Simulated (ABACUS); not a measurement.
Li2Se:

```
CELL_PARAMETERS angstrom
0.00000 3.00250 3.00250
3.00250 0.00000 3.00250
3.00250 3.00250 0.00000
ATOMIC_POSITIONS crystal
Se 0.00000 0.00000 0.00000
Li 0.75000 0.75000 0.75000
Li 0.25000 0.25000 0.25000
```

* Program: ABACUS 3.10.1
* Task: single point
* Functional: PBE
* Potentials or basis: PseudoDojo NC SR 0.4.1 PBE standard
* Cutoff: 1184 eV
* Density cutoff: 4735 eV
* Basis: plane waves
* k mesh: 8 × 8 × 8
* Occupations: fermi-dirac, width 0.05 eV
* Spin: no spin polarisation

On this cell: pressure 0.0 GPa; largest force zero by symmetry; band gap on the k mesh 2.98 eV, indirect (least direct gap 3.38 eV).

The same run follows on a disturbed copy (atoms moved at random, drawn with an rms of 0.05 Å):

```
Se Li
1.0
     0.00000    3.00250    3.00250
     3.00250    0.00000    3.00250
     3.00250    3.00250    0.00000
Se Li
1 2
Direct
  0.99757 0.99080 0.00374
  0.75222 0.75467 0.74806
  0.25245 0.24241 0.26134
```

Task: What does the disturbed cell give?

Result: The energy moves by +2.0 meV/atom; pressure 0.1 GPa; largest force 0.152 eV/Å; band gap on the k mesh 2.94 eV, indirect (least direct gap 3.34 eV).

Forces in eV/Å, atoms in the order of the input:
```
Se   0.080  0.060  0.115
Li  -0.037  0.024 -0.113
Li  -0.043 -0.084 -0.002
```

Stress tensor (GPa, compression positive):
```
 0.07  0.14 -0.10
 0.14  0.09  0.01
-0.10  0.01  0.07
```

A k mesh can miss the band edges.

Run times: of two timed runs behind this (PBE single point; inputs of 3 atoms), the shorter took 8.5 s of wall time and the longer 58 s, on 4 MPI ranks of Intel Xeon Platinum 8488C (Sapphire Rapids). Launch command: `OMP_NUM_THREADS=1 mpirun -np 4 abacus > log`. The hosts were shared with other jobs.
